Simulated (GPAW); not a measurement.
# TiAu (Pm-3m) in GPAW: notebook

Runs on TiAu. Level: PBEsol. Tasks: relaxation of cell and atoms.

Program: GPAW 26.7.0. These are calculated values, not measurements. Logs are shortened: lines on timing, memory, paths and dates and some standing lists are left out, and cuts for length are marked. The log counts tension as positive stress, the text compression.

## (1) Starting point

Symmetry: Pm-3m, No. 221, cubic system. Conventional cell: a = 3.254 Å, b = 3.254 Å, c = 3.254 Å, α = 90.00°, β = 90.00°, γ = 90.00°. Au (site symmetry m-3m) is surrounded by 8 Ti at 2.82 Å. Around Ti (site symmetry m-3m) lie 8 Au at 2.82 Å.

Measurements of this composition are mostly on another form, of space group No. 51.

## (2) Relaxation of cell and atoms, PBEsol, target pressure 10 GPa, at which the enthalpy is minimised

The input, run.py:

```python
from ase import Atoms
from ase.filters import FrechetCellFilter
from ase.io import write
from ase.optimize import BFGS
from ase.units import GPa
from gpaw import GPAW, PW, setup_paths

setup_paths.insert(0, '.')

atoms = Atoms(['Au', 'Ti'],
              cell=[[3.254, 0.0, 0.0],
                    [0.0, 3.254, 0.0],
                    [0.0, 0.0, 3.254]],
              scaled_positions=[[0.0, 0.0, 0.0],
                                [0.5, 0.5, 0.5]],
              pbc=True)

calc = GPAW(mode=PW(600),
            xc='PBEsol',
            kpts={'size': (8, 8, 8), 'gamma': True},
            occupations={'name': 'fermi-dirac', 'width': 0.05},
            nbands=24,
            convergence={'density': 1e-05, 'forces': 0.0001},
            maxiter=150,
            txt='gpaw.txt')
atoms.calc = calc
opt = BFGS(FrechetCellFilter(atoms, scalar_pressure=10 * GPa), trajectory='relax.traj', logfile='-')
done = opt.run(fmax=0.02, steps=60)
calc.write('gs.gpw')
write('result.traj', atoms)
print('Converged:', done)
print('Cell:', atoms.cell.cellpar().round(4))
print('Volume:', round(atoms.get_volume(), 4))
print(atoms.get_scaled_positions().round(5))
```

Potentials or basis: PAW data sets generated in the run's folder for this functional, pw.

The run is started by

```
gpaw-setup -f PBEsol Au Ti
OMP_NUM_THREADS=1 python run.py
```

gpaw.txt:

```text
__  _  _
 | _ |_)|_||  |
 |__||  | ||/\| - 26.7.0

Input parameters:
  mode=PW(ecut=600.0),
  convergence={'density': 1e-05, 'forces': 0.0001},
  kpts=MonkhorstPack(size=(8, 8, 8), gamma=True),
  maxiter=150,
  nbands=24,
  occupations=Occupations(name='fermi-dirac', width=0.05),
  xc=XC(name='PBEsol')

Diagonalizing LCAO Hamiltonian
Converting LCAO to pw mode
   .-------.
  /|       |
 * |       |
 | |  Ti   |
 | .-------.
 |/       /
 Au------*

Atoms  # Å, Bohr magnetons
|   | symbol |        x |        y |        z |    initial magnetic moments |
|---|--------|----------|----------|----------|-----------------------------|
| 0 |     Au | 0.000000 | 0.000000 | 0.000000 | ( 0.0000,  0.0000,  0.0000) |
| 1 |     Ti | 1.627000 | 1.627000 | 1.627000 | ( 0.0000,  0.0000,  0.0000) |

Unit cell  # Å
| periodic |        x |        y |        z |  lengths |    angles |
|----------|----------|----------|----------|----------|-----------|
|      yes | 3.254000 | 0.000000 | 0.000000 | 3.254000 | 90.000000 |
|      yes | 0.000000 | 3.254000 | 0.000000 | 3.254000 | 90.000000 |
|      yes | 0.000000 | 0.000000 | 3.254000 | 3.254000 | 90.000000 |

Number of symmetries: 48
Symmetry operations  # r_c * U_cc + t_c -> r_c
|    | kind |            matrix            |
|----|------|------------------------------|
|  0 |  E   |  1, 0, 0,  0, 1, 0,  0, 0, 1 |
|  1 |  σ   |  1, 0, 0,  0, 1, 0,  0, 0,-1 |
|  2 |  σ   |  1, 0, 0,  0, 0, 1,  0, 1, 0 |
|  3 |  C4  |  1, 0, 0,  0, 0, 1,  0,-1, 0 |
|  4 |  C4  |  1, 0, 0,  0, 0,-1,  0, 1, 0 |
|  5 |  σ   |  1, 0, 0,  0, 0,-1,  0,-1, 0 |
|  6 |  σ   |  1, 0, 0,  0,-1, 0,  0, 0, 1 |
|  7 |  C2  |  1, 0, 0,  0,-1, 0,  0, 0,-1 |
|  8 |  σ   |  0, 1, 0,  1, 0, 0,  0, 0, 1 |
|  9 |  C2  |  0, 1, 0,  1, 0, 0,  0, 0,-1 |
| 10 |  C3  |  0, 1, 0,  0, 0, 1,  1, 0, 0 |
| 11 |  S6  |  0, 1, 0,  0, 0, 1, -1, 0, 0 |
| 12 |  S6  |  0, 1, 0,  0, 0,-1,  1, 0, 0 |
| 13 |  C3  |  0, 1, 0,  0, 0,-1, -1, 0, 0 |
[... 169 lines left out ...]
SCF iterations
|iter     | |      energy | eigst |  dens |force |
|---------|-|-------------|-------|-------|------|
|iter:   1| |  -13.379859 | -0.08 |       |      |
|iter:   2| |  -12.815233 | -2.40 | -0.98 |      |
|iter:   3| |  -11.834862 | -1.71 | -1.07 |      |
|iter:   4| |  -11.697452 | -2.48 | -1.50 |      |
|iter:   5| |  -11.686440 | -3.64 | -2.03 |      |
|iter:   6| |  -11.683991 | -3.93 | -2.37 |      |
|iter:   7| |  -11.683954c| -4.96 | -3.02 |      |
|iter:   8| |  -11.683960c| -6.24 | -3.71 |      |
|iter:   9| |  -11.683961c| -7.08 | -4.26 |      |
|iter:  10| |  -11.683961c| -8.39c| -4.76 |      |
|iter:  11| |  -11.683961c| -8.79c| -5.19c|      |
|iter:  12| |  -11.683961c| -9.43c| -6.16c|-23.84c|

Converged in 12 steps
Energy contributions relative to reference atoms: (reference = -539653.403370)

Energy contributions:
  Kinetic:         -14.177967
  Coulomb:          10.549976
  Zero:              0.230016
  External:          0.000000
  Xc:               -8.269244
  Entropy:          -0.033484
  Spinorbit:         0.000000
  ----------------------------
  Free energy:     -11.700703
  Extrapolated:    -11.683961
[... 31 lines left out ...]
Stress tensor  # eV/Ang^3
|        x |        y |        z |
|----------|----------|----------|
| 0.027952 | 0.000000 | 0.000000 |
| 0.000000 | 0.027952 | 0.000000 |
| 0.000000 | 0.000000 | 0.027952 |

Forces  # eV/Ang
|        x |       y |        z |
|----------|---------|----------|
| -0.00000 | 0.00000 | -0.00000 |  # Au   0
|  0.00000 | 0.00000 |  0.00000 |  # Ti   1

Interpolating wave functions to new cell
   .-------.
  /|       |
 * |       |
 | |  Ti   |
 | .-------.
 |/       /
 Au------*

Atoms  # Å, Bohr magnetons
|   | symbol |         x |        y |         z |    initial magnetic moments |
|---|--------|-----------|----------|-----------|-----------------------------|
| 0 |     Au | -0.000000 | 0.000000 | -0.000000 | ( 0.0000,  0.0000,  0.0000) |
| 1 |     Ti |  1.609008 | 1.609008 |  1.609008 | ( 0.0000,  0.0000,  0.0000) |

Unit cell  # Å
| periodic |        x |        y |        z |  lengths |    angles |
|----------|----------|----------|----------|----------|-----------|
|      yes | 3.218016 | 0.000000 | 0.000000 | 3.218016 | 90.000000 |
|      yes | 0.000000 | 3.218016 | 0.000000 | 3.218016 | 90.000000 |
|      yes | 0.000000 | 0.000000 | 3.218016 | 3.218016 | 90.000000 |

Number of symmetries: 48
Symmetry operations  # r_c * U_cc + t_c -> r_c
|    | kind |            matrix            |
|----|------|------------------------------|
|  0 |  E   |  1, 0, 0,  0, 1, 0,  0, 0, 1 |
|  1 |  σ   |  1, 0, 0,  0, 1, 0,  0, 0,-1 |
|  2 |  σ   |  1, 0, 0,  0, 0, 1,  0, 1, 0 |
|  3 |  C4  |  1, 0, 0,  0, 0, 1,  0,-1, 0 |
|  4 |  C4  |  1, 0, 0,  0, 0,-1,  0, 1, 0 |
|  5 |  σ   |  1, 0, 0,  0, 0,-1,  0,-1, 0 |
|  6 |  σ   |  1, 0, 0,  0,-1, 0,  0, 0, 1 |
|  7 |  C2  |  1, 0, 0,  0,-1, 0,  0, 0,-1 |
|  8 |  σ   |  0, 1, 0,  1, 0, 0,  0, 0, 1 |
|  9 |  C2  |  0, 1, 0,  1, 0, 0,  0, 0,-1 |
| 10 |  C3  |  0, 1, 0,  0, 0, 1,  1, 0, 0 |
| 11 |  S6  |  0, 1, 0,  0, 0, 1, -1, 0, 0 |
| 12 |  S6  |  0, 1, 0,  0, 0,-1,  1, 0, 0 |
| 13 |  C3  |  0, 1, 0,  0, 0,-1, -1, 0, 0 |
[... 235 lines left out ...]
Forces  # eV/Ang
|        x |        y |        z |
|----------|----------|----------|
| -0.00000 |  0.00000 |  0.00000 |  # Au   0
| -0.00000 | -0.00000 | -0.00000 |  # Ti   1

Interpolating wave functions to new cell

            Ti

       Au

Atoms  # Å, Bohr magnetons
|   | symbol |         x |         y |         z |    initial magnetic moments |
|---|--------|-----------|-----------|-----------|-----------------------------|
| 0 |     Au | -0.000000 | -0.000000 | -0.000000 | ( 0.0000,  0.0000,  0.0000) |
| 1 |     Ti |  1.578860 |  1.578860 |  1.578860 | ( 0.0000,  0.0000,  0.0000) |

Unit cell  # Å
| periodic |         x |         y |        z |  lengths |    angles |
|----------|-----------|-----------|----------|----------|-----------|
|      yes |  3.157719 |  0.000000 | 0.000000 | 3.157719 | 90.000000 |
|      yes | -0.000000 |  3.157719 | 0.000000 | 3.157719 | 90.000000 |
|      yes | -0.000000 | -0.000000 | 3.157719 | 3.157719 | 90.000000 |

Number of symmetries: 48
Symmetry operations  # r_c * U_cc + t_c -> r_c
|    | kind |            matrix            |
|----|------|------------------------------|
|  0 |  E   |  1, 0, 0,  0, 1, 0,  0, 0, 1 |
|  1 |  σ   |  1, 0, 0,  0, 1, 0,  0, 0,-1 |
|  2 |  σ   |  1, 0, 0,  0, 0, 1,  0, 1, 0 |
|  3 |  C4  |  1, 0, 0,  0, 0, 1,  0,-1, 0 |
|  4 |  C4  |  1, 0, 0,  0, 0,-1,  0, 1, 0 |
|  5 |  σ   |  1, 0, 0,  0, 0,-1,  0,-1, 0 |
|  6 |  σ   |  1, 0, 0,  0,-1, 0,  0, 0, 1 |
|  7 |  C2  |  1, 0, 0,  0,-1, 0,  0, 0,-1 |
|  8 |  σ   |  0, 1, 0,  1, 0, 0,  0, 0, 1 |
|  9 |  C2  |  0, 1, 0,  1, 0, 0,  0, 0,-1 |
| 10 |  C3  |  0, 1, 0,  0, 0, 1,  1, 0, 0 |
| 11 |  S6  |  0, 1, 0,  0, 0, 1, -1, 0, 0 |
| 12 |  S6  |  0, 1, 0,  0, 0,-1,  1, 0, 0 |
| 13 |  C3  |  0, 1, 0,  0, 0,-1, -1, 0, 0 |
[... 228 lines left out ...]
Stress tensor  # eV/Ang^3
|         x |         y |         z |
|-----------|-----------|-----------|
| -0.069987 |  0.000000 |  0.000000 |
|  0.000000 | -0.069987 |  0.000000 |
|  0.000000 |  0.000000 | -0.069987 |

Forces  # eV/Ang
|        x |        y |       z |
|----------|----------|---------|
| -0.00000 | -0.00000 | 0.00000 |  # Au   0
|  0.00000 |  0.00000 | 0.00000 |  # Ti   1

Interpolating wave functions to new cell

            Ti

       Au

Atoms  # Å, Bohr magnetons
|   | symbol |         x |         y |        z |    initial magnetic moments |
|---|--------|-----------|-----------|----------|-----------------------------|
| 0 |     Au | -0.000000 | -0.000000 | 0.000000 | ( 0.0000,  0.0000,  0.0000) |
| 1 |     Ti |  1.582100 |  1.582100 | 1.582100 | ( 0.0000,  0.0000,  0.0000) |

Unit cell  # Å
| periodic |         x |         y |        z |  lengths |    angles |
|----------|-----------|-----------|----------|----------|-----------|
|      yes |  3.164201 | -0.000000 | 0.000000 | 3.164201 | 90.000000 |
|      yes | -0.000000 |  3.164201 | 0.000000 | 3.164201 | 90.000000 |
|      yes | -0.000000 | -0.000000 | 3.164201 | 3.164201 | 90.000000 |

Number of symmetries: 48
Symmetry operations  # r_c * U_cc + t_c -> r_c
|    | kind |            matrix            |
|----|------|------------------------------|
|  0 |  E   |  1, 0, 0,  0, 1, 0,  0, 0, 1 |
|  1 |  σ   |  1, 0, 0,  0, 1, 0,  0, 0,-1 |
|  2 |  σ   |  1, 0, 0,  0, 0, 1,  0, 1, 0 |
|  3 |  C4  |  1, 0, 0,  0, 0, 1,  0,-1, 0 |
|  4 |  C4  |  1, 0, 0,  0, 0,-1,  0, 1, 0 |
|  5 |  σ   |  1, 0, 0,  0, 0,-1,  0,-1, 0 |
|  6 |  σ   |  1, 0, 0,  0,-1, 0,  0, 0, 1 |
|  7 |  C2  |  1, 0, 0,  0,-1, 0,  0, 0,-1 |
|  8 |  σ   |  0, 1, 0,  1, 0, 0,  0, 0, 1 |
|  9 |  C2  |  0, 1, 0,  1, 0, 0,  0, 0,-1 |
| 10 |  C3  |  0, 1, 0,  0, 0, 1,  1, 0, 0 |
| 11 |  S6  |  0, 1, 0,  0, 0, 1, -1, 0, 0 |
| 12 |  S6  |  0, 1, 0,  0, 0,-1,  1, 0, 0 |
| 13 |  C3  |  0, 1, 0,  0, 0,-1, -1, 0, 0 |
[... 169 lines left out ...]
SCF iterations
|iter     | |      energy | eigst |  dens |force |
|---------|-|-------------|-------|-------|------|
|iter:   1| |  -11.642731 | -2.17 |       |      |
|iter:   2| |  -11.641963 | -4.99 | -2.31 |      |
|iter:   3| |  -11.639603c| -4.08 | -2.36 |      |
|iter:   4| |  -11.639717c| -5.26 | -3.23 |      |
|iter:   5| |  -11.639642c| -5.97 | -3.28 |      |
|iter:   6| |  -11.639677c| -5.54 | -3.57 |      |
|iter:   7| |  -11.639677c| -7.31 | -4.53 |      |
|iter:   8| |  -11.639677c| -7.72c| -4.84 |      |
|iter:   9| |  -11.639677c| -8.54c| -6.07c|      |
|iter:  10| |  -11.639677c| -9.32c| -6.37c|-24.66c|

Converged in 10 steps
Energy contributions relative to reference atoms: (reference = -539653.403370)

Energy contributions:
  Kinetic:          -2.270310
  Coulomb:           0.777883
  Zero:              0.236507
  External:          0.000000
  Xc:              -10.368701
  Entropy:          -0.030111
  Spinorbit:         0.000000
  ----------------------------
  Free energy:     -11.654733
  Extrapolated:    -11.639677
[... 38 lines left out ...]
Forces  # eV/Ang
|        x |        y |        z |
|----------|----------|----------|
| -0.00000 | -0.00000 | -0.00000 |  # Au   0
|  0.00000 |  0.00000 |  0.00000 |  # Ti   1

# Writing to gs.gpw (mode='')
```

Wall time 59 s (1 thread of Arm Neoverse V2, shared host); peak memory 0.23 GiB.

What came out:

```
Free energy                                            : -11.6547 eV
Relaxed volume                                         : 15.84 Å³/atom
Relaxed cell                                           : a = 3.164 Å, b = 3.164 Å, c = 3.164 Å, α = 90.00°, β = 90.00°, γ = 90.00°
Space group after relaxing (to 0.05 Å)                 : Pm-3m (No. 221)
Energy change on relaxing (the enthalpy is what falls) : +22.1 meV/atom
Ionic steps                                            : 4
Pressure after relaxing                                : 9.9 GPa
Band gap on the k mesh                                 : none (metal or under the smearing width)
```

The path:
```tsv
step	energy change (eV)	largest force (eV/Å)	pressure (GPa)	volume (Å³)
1	0.0000	0.0000	-4.48	34.46
2	-0.0114	0.0000	0.57	33.32
3	0.0577	0.0000	11.21	31.49
4	0.0443	0.0000	9.92	31.68
```

Final structure:
```cif
data_structure
_symmetry_space_group_name_H-M 'P 1'
_symmetry_Int_Tables_number 1
_cell_length_a 3.1642
_cell_length_b 3.1642
_cell_length_c 3.1642
_cell_angle_alpha 90.000
_cell_angle_beta 90.000
_cell_angle_gamma 90.000
_cell_volume 31.68
loop_
_atom_site_label
_atom_site_type_symbol
_atom_site_fract_x
_atom_site_fract_y
_atom_site_fract_z
_atom_site_occupancy
Au1 Au 0.00000 0.00000 0.00000 1
Ti1 Ti 0.50000 0.50000 0.50000 1
```

Caveat: with these Cu and Au data sets, volumes or pressures lay over 1.5 % or 2 GPa off other programs in two to four cells of ten; the real-space grid changes only in steps as the cell moves. Spin-orbit coupling is left out, which matters for the levels of Au.

## (3) Relaxation of cell and atoms, PBEsol, target pressure 20 GPa, at which the enthalpy is minimised

Edit run.py of step 2 so:

```diff
@@ -26,3 +26,3 @@
 atoms.calc = calc
-opt = BFGS(FrechetCellFilter(atoms, scalar_pressure=10 * GPa), trajectory='relax.traj', logfile='-')
+opt = BFGS(FrechetCellFilter(atoms, scalar_pressure=20 * GPa), trajectory='relax.traj', logfile='-')
 done = opt.run(fmax=0.02, steps=60)
```

Potentials or basis: PAW data sets generated in the run's folder for this functional, pw.

The run is started by

```
gpaw-setup -f PBEsol Au Ti
OMP_NUM_THREADS=1 python run.py
```

It took 73 s on 1 thread of Arm Neoverse V2, shared host; peak memory 0.22 GiB.

It converged, with:

```
Free energy                                            : -11.5240 eV
Relaxed volume                                         : 15.16 Å³/atom
Relaxed cell                                           : a = 3.118 Å, b = 3.118 Å, c = 3.118 Å, α = 90.00°, β = 90.00°, γ = 90.00°
Space group after relaxing (to 0.05 Å)                 : Pm-3m (No. 221)
Energy change on relaxing (the enthalpy is what falls) : +86.9 meV/atom
Ionic steps                                            : 5
Pressure after relaxing                                : 20.0 GPa
Band gap on the k mesh                                 : none (metal or under the smearing width)
```

The path:
```csv
step,energy change (eV),largest force (eV/Å),pressure (GPa),volume (Å³)
1,0.0000,0.0000,-4.48,34.46
2,0.0025,0.0000,4.56,32.57
3,0.2213,0.0000,22.96,29.96
4,0.1702,0.0000,19.76,30.34
5,0.1738,0.0000,20.00,30.31
```

Final structure:
```
Au Ti
1.0
     3.11798    0.00000    0.00000
     0.00000    3.11798    0.00000
     0.00000    0.00000    3.11798
Au Ti
1 1
Direct
  0.00000 0.00000 0.00000
  0.50000 0.50000 0.50000
```

Levels at points of the mesh, in eV from the Fermi level:
| k point | band 10 | band 11 | band 12 | band 13 | band 14 | band 15 |
| --- | --- | --- | --- | --- | --- | --- |
| (0.00, 0.00, 0.00) | -4.87 | 0.30 | 0.30 | 2.32 | 2.32 | 2.32 |
| (0.50, 0.00, 0.00) | -4.41 | -2.47 | -1.08 | 0.20 | 0.20 | 1.65 |
| (0.50, 0.50, 0.00) | -2.19 | -0.47 | -0.47 | 0.82 | 2.34 | 2.34 |
| (0.50, 0.50, 0.50) | -2.39 | -2.39 | -2.39 | 2.58 | 2.58 | 2.96 |

Caveat: with these Cu and Au data sets, volumes or pressures lay over 1.5 % or 2 GPa off other programs in two to four cells of ten; the real-space grid changes only in steps as the cell moves. Spin-orbit coupling is left out, which matters for the levels of Au.

(Part 1 of 2 ends here.)
